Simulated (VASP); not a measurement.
# LaSe (Fm-3m) in VASP: notebook, part 2 of 2

VASP 6.6.1. The steps go on from the part before.

## Step 3: Atomic charges, SCAN+D3, collinear spin, ferromagnetic start

INCAR reads:

```
SYSTEM = LaSe
  PREC = Accurate
  ENCUT = 500
  EDIFF = 1E-6
  ISMEAR = -1
  SIGMA = 0.05
  LREAL = .False.
  LASPH = .True.
  NELM = 60
  ALGO = Normal
  ISIF = 2
  LWAVE = .False.
  LCHARG = .True.
  ISPIN = 2
  MAGMOM = 0.5 0
  LORBIT = 11
  LMAXMIX = 6
  METAGGA = SCAN
  LMIXTAU = .True.
  IVDW = 11
  LELF = .True.
  LVHAR = .True.
```

KPOINTS reads:

```
Automatic mesh
0
Gamma
  8 8 8
  0 0 0
```

POSCAR reads:

```
LaSe
1.0
    0.0000000000      3.0300000000      3.0300000000
    3.0300000000      0.0000000000      3.0300000000
    3.0300000000      3.0300000000      0.0000000000
La Se
1 1
Direct
    0.0000000000      0.0000000000      0.0000000000
    0.5000000000      0.5000000000      0.5000000000
```

Potentials or basis: VASP PAW PBE potentials, release 64 (La, Se).

Command:

```console
cat potpaw_PBE.64/La/POTCAR potpaw_PBE.64/Se/POTCAR > POTCAR
mpirun -np 1 vasp_std > vasp.out
```

OUTCAR:

```text
SYSTEM = LaSe
   PREC = Accurate
   ENCUT = 500
   EDIFF = 1E-6
   ISMEAR = -1
   LREAL = .False.
   LASPH = .True.
   NELM = 60
   ISIF = 2
   ISPIN = 2
   LORBIT = 11
   METAGGA = SCAN
   IVDW = 11
 IVDW          = 11

 ion  position               nearest neighbor table
   1  0.000  0.000  0.000-   2 3.03   2 3.03   2 3.03   2 3.03   2 3.03   2 3.03
   2  0.500  0.500  0.500-   1 3.03   1 3.03   1 3.03   1 3.03   1 3.03   1 3.03

  LATTYP: Found a face centered cubic cell.
 ALAT       =     6.0600000000

  Lattice vectors:

 A1 = (   0.0000000000,   3.0300000000,   3.0300000000)
 A2 = (   3.0300000000,   0.0000000000,   3.0300000000)
 A3 = (   3.0300000000,   3.0300000000,   0.0000000000)

Analysis of symmetry for initial positions (statically):
=====================================================================
 Subroutine PRICEL returns:
 Original cell was already a primitive cell.

 Routine SETGRP: Setting up the symmetry group for a
 face centered cubic supercell.

 Subroutine GETGRP returns: Found 48 space group operations
 (whereof 48 operations were pure point group operations)
 out of a pool of 48 trial point group operations.

The static configuration has the point symmetry O_h .

Analysis of symmetry for dynamics (positions and initial velocities):
=====================================================================
 Subroutine PRICEL returns:
 Original cell was already a primitive cell.

 Routine SETGRP: Setting up the symmetry group for a
 face centered cubic supercell.

 Subroutine GETGRP returns: Found 48 space group operations
 (whereof 48 operations were pure point group operations)
 out of a pool of 48 trial point group operations.

The dynamic configuration has the point symmetry O_h .

Analysis of structural, dynamic, and magnetic symmetry:
=====================================================================
 Subroutine PRICEL returns:
 Original cell was already a primitive cell.

[... 517 lines left out ...]
      5      -5.7638      1.00000
      6       2.7845      1.00000
      7       3.6229      1.00000
      8       3.7209      1.00000
      9       9.0169      0.00000
     10       9.2845      0.00000
     11       9.9283      0.00000
     12      10.0750      0.00000

 [... further k-points ...]

 spin component 2

 k-point     1 :       0.0000    0.0000    0.0000
  band No.  band energies     occupation
      1     -26.4855      1.00000
      2      -9.5684      1.00000
      3      -9.5683      1.00000
      4      -9.5683      1.00000
      5      -6.7537      1.00000
      6       4.8673      1.00000
      7       4.8673      1.00000
      8       4.8673      1.00000
      9       8.3345      0.11078
     10       8.3345      0.11078
     11       8.3345      0.11071
     12       9.3073      0.00000
[... 333 lines left out ...]
      1     -26.4245      1.00000
      2     -10.3637      1.00000
      3      -9.7689      1.00000
      4      -9.6688      1.00000
      5      -5.7638      1.00000
      6       2.7846      1.00000
      7       3.6229      1.00000
      8       3.7209      1.00000
      9       9.0171      0.00000
     10       9.2847      0.00000
     11       9.9286      0.00000
     12      10.0751      0.00000

 [... further k-points ...]

------------------------ aborting loop because EDIFF is reached ----------------------------------------

 Edisp (eV)   -0.17209

 E6    (eV) :    -0.1721

 E8    (eV) :     0.0000

  FORCE on cell =-STRESS in cart. coord.  units (eV):
  Direction    XX          YY          ZZ          XY          YZ          ZX
  --------------------------------------------------------------------------------------
  -------------------------------------------------------------------------------------
  Total       0.29694     0.29694     0.29694     0.00000    -0.00000     0.00000
  in kB       8.55107     8.55107     8.55107     0.00000    -0.00000     0.00000
  external pressure =        8.55 kB  Pullay stress =        0.00 kB

 VOLUME and BASIS-vectors are now :
 -----------------------------------------------------------------------------
  energy-cutoff  :      500.00
  volume of cell :       55.64
      direct lattice vectors                 reciprocal lattice vectors
     0.000000000  3.030000000  3.030000000    -0.165016502  0.165016502  0.165016502
     3.030000000  0.000000000  3.030000000     0.165016502 -0.165016502  0.165016502
     3.030000000  3.030000000  0.000000000     0.165016502  0.165016502 -0.165016502

 POSITION                                       TOTAL-FORCE (eV/Angst)
 -----------------------------------------------------------------------------------
      0.00000      0.00000      0.00000         0.000000     -0.000000      0.000000
      3.03000      3.03000      3.03000        -0.000000      0.000000     -0.000000
 -----------------------------------------------------------------------------------
    total drift:                               -0.000000      0.000000      0.000000

  FREE ENERGIE OF THE ION-ELECTRON SYSTEM (eV)
  ---------------------------------------------------
  free  energy   TOTEN  =       -67.8146209898 eV

  energy  without entropy=      -67.8034350808  energy(sigma->0) =      -67.80902804

 total charge

# of ion       s       p       d       f       tot
--------------------------------------------------
    1        2.000   5.656   0.711   0.157   8.524
    2        1.435   2.514   0.036   0.000   3.985
--------------------------------------------------
tot          3.435   8.170   0.747   0.157  12.509

 magnetization (x)

# of ion       s       p       d       f       tot
--------------------------------------------------
    1        0.000  -0.000   0.000   0.000   0.000
    2       -0.000  -0.000   0.000   0.000  -0.000
--------------------------------------------------
tot          0.000  -0.000   0.000   0.000   0.000
```

Run time: 1.9 min. Hardware: 1 thread of Intel Xeon Platinum 8559C (Emerald Rapids), shared host; peak memory 0.25 GiB.

Results:

- Free energy: -67.8146 eV
- Pressure: 0.9 GPa
- Band gap on the k mesh: none (metal or under the smearing width)
- Net moment: 0.00 μB per cell
- Valence electrons inside the program's atomic spheres: La 8.52; Se 3.98
- Dispersion energy per atom: -0.086 eV

Caveat: the PAW data sets were made with another functional, which shifts forces and pressure a little; pairwise dispersion overbinds metals, which lowers pressure and volume. Spin-orbit coupling is left out, which matters for the levels of La.
